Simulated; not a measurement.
A crystal relaxed with r2SCAN in a PAW code has space group F-43m (No. 216) and a = 10.883 Å.

```
atom  site       x       y       z
  Xx    4a  0.0000  0.0000  0.0000
  Xx   16e  0.3809  0.1191  0.1191
  Ag    4d  0.2500  0.2500  0.7500
   S   16e  0.3824  0.1176  0.8824
   S   16e  0.1339  0.3661  0.3661
```

r2SCAN gives an indirect gap of 0.45 eV, from K–Γ (0.40 of the way from K) to Γ; the least direct gap is 0.51 eV at Γ. The HSE06 gap is indirect, 0.98 eV (K–Γ (0.40 of the way from K) to Γ), below the direct gap of 1.04 eV at Γ. The PBE gap is indirect, 0.04 eV (K–Γ (0.40 of the way from K) to Γ), below the direct gap of 0.12 eV at Γ. (With 0.02 eV of smearing so small a gap leaves both edges partly filled, and it could close between the points sampled.) Meshes: r2SCAN 4×4×4, HSE06 2×2×2, PBE 4×4×4.

Task: Which element is Xx?
A. Ga
B. Tl
C. In
D. B

Result: C. Xx is In: a 14-atom cell of In₅AgS₈ (F-43m) from a materials database. Around In lie 4 S at 2.52 Å; around In lie 6 S at 2.58–2.70 Å; around Ag lie 4 S at 2.50 Å; around S lie 1 Ag at 2.50 Å and 3 In at 2.58 Å; around S lie 4 In at 2.52–2.70 Å.

Spin-unpolarised throughout; all numbers are computed.

No spin-orbit coupling is included; it can move band edges with weight on the heavy atoms by tenths of an eV.

Where an edge lies off the special points, it is a point of the mesh or the k point where a search put PBE's edge or least direct gap, reused for the other functionals, whose own edges may lie a little apart; PBE's own value is read along its path and can be a few hundredths of an eV high.

The meshes of the hybrids are coarse, so their gaps aren't converged to the digits shown.

Wall time of the runs with 14 atoms in the input: PBE relaxation, 8.5 s; r2SCAN relaxation, 28 s; r2SCAN single point, 29 s; PBE band structure, 45 s; HSE06 single point, 72 s. They ran on one NVIDIA H100 GPU, with 2 threads of AMD EPYC 7R13 (Zen 3). This isn't a like-for-like benchmark. The hosts were shared, and the program was a development build.
